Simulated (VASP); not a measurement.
# PrBi (P4/mmm) in VASP: notebook, part 2 of 2

VASP 6.6.1.

## 4. Single point, PBEsol, collinear spin, ferromagnetic start

Input file INCAR:

```
SYSTEM = PrBi
PREC     = Accurate       ! precision mode
ENCUT    = 600            ! plane-wave cutoff, eV
EDIFF    = 1E-6           ! SCF threshold, eV
ISMEAR   = 0              ! smearing method
SIGMA    = 0.1            ! smearing width, eV
LREAL    = .FALSE.        ! projectors in reciprocal space
LASPH    = .TRUE.         ! aspherical terms in the spheres
NELM     = 100            ! most SCF steps
ALGO     = Normal         ! electronic algorithm
ISIF     = 2              ! what is computed and relaxed
LWAVE    = .FALSE.        ! write WAVECAR
LCHARG   = .TRUE.         ! write CHGCAR
ISPIN    = 2              ! spin polarisation
MAGMOM   = 0 2            ! initial moments
LORBIT   = 11             ! projections on sites
LMAXMIX  = 6              ! l up to which the mixer works
GGA      = PS             ! functional
LELF     = .TRUE.         ! ELF
LVHAR    = .TRUE.
```

Input file KPOINTS:

```
regular mesh
0
G
  6 6 8
  0 0 0
```

Input file POSCAR:

```
PrBi
1.0
    4.2777540000      0.0000000000      0.0000000000
    0.0000000000      4.2777540000      0.0000000000
    0.0000000000      0.0000000000      3.4790190000
Bi Pr
1 1
Direct
    0.0000000000      0.0000000000      0.0000000000
    0.5000000000      0.5000000000      0.5000000000
```

Potentials or basis: VASP PAW PBE potentials, release 64 (Bi_d, Pr_3), 4f in core.

Launch:

```bash
> cat potpaw_PBE.64/Bi_d/POTCAR potpaw_PBE.64/Pr_3/POTCAR > POTCAR
> mpirun -np 1 vasp_std > vasp.out
```

Wall time 99 s (1 thread of Intel Xeon Platinum 8259CL at 2.50GHz (Skylake/Cascade Lake), shared host); peak memory 0.29 GiB.

Results (log left out):

```yaml
Free_energy: -11.1403 eV
Pressure: -3.0 GPa
Band_gap_on_the_k_mesh: none (metal or under the smearing width)
Net_moment: 0.00 μB per cell
Valence_electrons_inside_the_program's_atomic_spheres: Bi 12.91; Pr 8.71
```

Stress tensor (GPa, compression positive):
```
-2.73  0.00  0.00
 0.00 -2.73  0.00
 0.00  0.00 -3.63
```

Levels at points of the mesh, in eV from the Fermi level:
Spin up:
```tsv
k point	band 10	band 11	band 12	band 13	band 14	band 15	band 16	band 17
(0.00, 0.00, 0.00)	-11.69	-0.95	-0.90	-0.47	-0.47	2.03	2.12	2.63
(0.50, 0.00, 0.00)	-10.90	-4.57	-1.95	-0.54	1.24	2.96	3.70	3.93
(0.50, 0.50, 0.00)	-11.07	-2.69	-2.69	-0.92	2.78	3.05	3.05	3.37
(0.00, 0.00, 0.50)	-9.97	-4.73	-1.32	-1.32	0.21	2.62	4.83	4.83
(0.50, 0.00, 0.50)	-10.04	-3.29	-1.74	-0.29	0.65	0.93	1.04	1.41
(0.50, 0.50, 0.50)	-9.53	-4.09	-3.46	-3.46	3.52	3.52	4.01	4.54
```
Spin down:
```
           k point  band 10  band 11  band 12  band 13  band 14  band 15  band 16  band 17
(0.00, 0.00, 0.00)   -11.69    -0.95    -0.89    -0.47    -0.47     2.03     2.12     2.63
(0.50, 0.00, 0.00)   -10.90    -4.57    -1.95    -0.53     1.24     2.96     3.70     3.93
(0.50, 0.50, 0.00)   -11.07    -2.69    -2.69    -0.91     2.78     3.05     3.05     3.37
(0.00, 0.00, 0.50)    -9.97    -4.73    -1.32    -1.32     0.21     2.62     4.84     4.85
(0.50, 0.00, 0.50)   -10.04    -3.29    -1.74    -0.29     0.65     0.93     1.04     1.41
(0.50, 0.50, 0.50)    -9.53    -4.09    -3.46    -3.46     3.52     3.52     4.02     4.54
```

Caveat: the magnetic or orbital state may not be the lowest; the PAW data sets were made with another functional, which shifts forces and pressure a little; spin-orbit coupling is left out, which moves the levels of the heavy elements; the 4f electrons are frozen in the core as for a trivalent ion, so they carry no moment and show no levels. The state reached can hang on the start; a lower one may exist.

## 5. Single point, PBEsol, collinear spin, ferromagnetic start

Input file run.py:

```python
from ase.calculators.vasp import Vasp
from ase.dft.bandgap import bandgap
from ase.io import read

atoms = read('PrBi.cif', primitive_cell=True, subtrans_included=False)
atoms.set_initial_magnetic_moments([0.0, 2.0])
calc = Vasp(
    directory='calc',
    xc='pbesol',
    pp='PBE',
    setups={'base': 'minimal', 'Bi': '_d', 'Pr': '_3'},
    prec='Accurate',
    encut=600,
    ediff=1e-06,
    ismear=0,
    sigma=0.1,
    lreal=False,
    lasph=True,
    nelm=100,
    algo='Normal',
    isif=2,
    lwave=False,
    lcharg=True,
    ispin=2,
    lorbit=11,
    lmaxmix=6,
    lelf=True,
    lvhar=True,
    kpts=[6, 6, 8],
    gamma=True,
    nbands=24,
)
atoms.calc = calc

print('energy (eV):', atoms.get_potential_energy())
print('free energy (eV):', atoms.get_potential_energy(force_consistent=True))
print('forces (eV/A):')
print(atoms.get_forces())
print('stress (eV/A^3, Voigt):', atoms.get_stress())
print('Fermi level (eV):', calc.get_fermi_level())
print('moment (muB):', atoms.get_magnetic_moment())
print('site moments (muB):', atoms.get_magnetic_moments())
gap, top, bottom = bandgap(calc)
print('band gap (eV):', gap, 'from (spin, k, band)', top, 'to', bottom)
```

Input file PrBi.cif:

```cif
data_PrBi
_cell_length_a 4.27775400
_cell_length_b 4.27775400
_cell_length_c 3.47901900
_cell_angle_alpha 90.00000000
_cell_angle_beta 90.00000000
_cell_angle_gamma 90.00000000
_space_group_name_H-M_alt 'P4/mmm'
_space_group_name_Hall '-P 4 2'
_space_group_IT_number 123
loop_
_space_group_symop_operation_xyz
'x,y,z'
'-x,-y,-z'
'-y,x,z'
'y,-x,-z'
'-x,-y,z'
'x,y,-z'
'y,-x,z'
'-y,x,-z'
'x,-y,-z'
'-x,y,z'
'-y,-x,-z'
'y,x,z'
'-x,y,-z'
'x,-y,z'
'y,x,-z'
'-y,-x,z'
loop_
_atom_site_label
_atom_site_type_symbol
_atom_site_symmetry_multiplicity
_atom_site_Wyckoff_symbol
_atom_site_fract_x
_atom_site_fract_y
_atom_site_fract_z
_atom_site_occupancy
Bi1 Bi 1 a 0.0000000000 0.0000000000 0.0000000000 1
Pr1 Pr 1 d 0.5000000000 0.5000000000 0.5000000000 1
```

Launch:

```bash
> python run.py
```

It took 2.1 min on 1 thread of Intel Xeon Platinum 8259CL at 2.50GHz (Skylake/Cascade Lake), shared host; peak memory 0.31 GiB.

The run converged. Its results:

```yaml
Free_energy: -11.1403 eV
Pressure: -3.0 GPa
Band_gap_on_the_k_mesh: none (metal or under the smearing width)
Net_moment: 0.00 μB per cell
Valence_electrons_inside_the_program's_atomic_spheres: Bi 12.91; Pr 8.71
```

Stress tensor (GPa, compression positive):
```
-2.73  0.00  0.00
 0.00 -2.73  0.00
 0.00  0.00 -3.63
```

Levels at points of the mesh, in eV from the Fermi level:
Spin up:
| k point | band 11 | band 12 | band 13 | band 14 | band 15 | band 16 |
| --- | --- | --- | --- | --- | --- | --- |
| (0.00, 0.00, 0.00) | -0.95 | -0.89 | -0.47 | -0.47 | 2.03 | 2.12 |
| (0.50, 0.00, 0.00) | -4.57 | -1.95 | -0.54 | 1.24 | 2.96 | 3.70 |
| (0.50, 0.50, 0.00) | -2.69 | -2.69 | -0.92 | 2.78 | 3.05 | 3.05 |
| (0.00, 0.00, 0.50) | -4.73 | -1.32 | -1.32 | 0.21 | 2.62 | 4.83 |
| (0.50, 0.00, 0.50) | -3.29 | -1.74 | -0.29 | 0.65 | 0.93 | 1.04 |
| (0.50, 0.50, 0.50) | -4.09 | -3.46 | -3.46 | 3.52 | 3.52 | 4.01 |
Spin down:
| k point | band 10 | band 11 | band 12 | band 13 | band 14 | band 15 | band 16 | band 17 |
| --- | --- | --- | --- | --- | --- | --- | --- | --- |
| (0.00, 0.00, 0.00) | -11.69 | -0.95 | -0.89 | -0.47 | -0.47 | 2.03 | 2.12 | 2.63 |
| (0.50, 0.00, 0.00) | -10.90 | -4.57 | -1.95 | -0.53 | 1.24 | 2.96 | 3.70 | 3.93 |
| (0.50, 0.50, 0.00) | -11.07 | -2.69 | -2.69 | -0.92 | 2.78 | 3.05 | 3.05 | 3.37 |
| (0.00, 0.00, 0.50) | -9.97 | -4.73 | -1.32 | -1.32 | 0.21 | 2.62 | 4.84 | 4.84 |
| (0.50, 0.00, 0.50) | -10.04 | -3.29 | -1.74 | -0.29 | 0.65 | 0.93 | 1.04 | 1.41 |
| (0.50, 0.50, 0.50) | -9.53 | -4.09 | -3.46 | -3.46 | 3.52 | 3.52 | 4.02 | 4.54 |

Caveat: the magnetic or orbital state may not be the lowest; the PAW data sets were made with another functional, which shifts forces and pressure a little; spin-orbit coupling is left out, which moves the levels of the heavy elements; the 4f electrons are frozen in the core as for a trivalent ion, so they carry no moment and show no levels. The state reached can hang on the start; a lower one may exist.
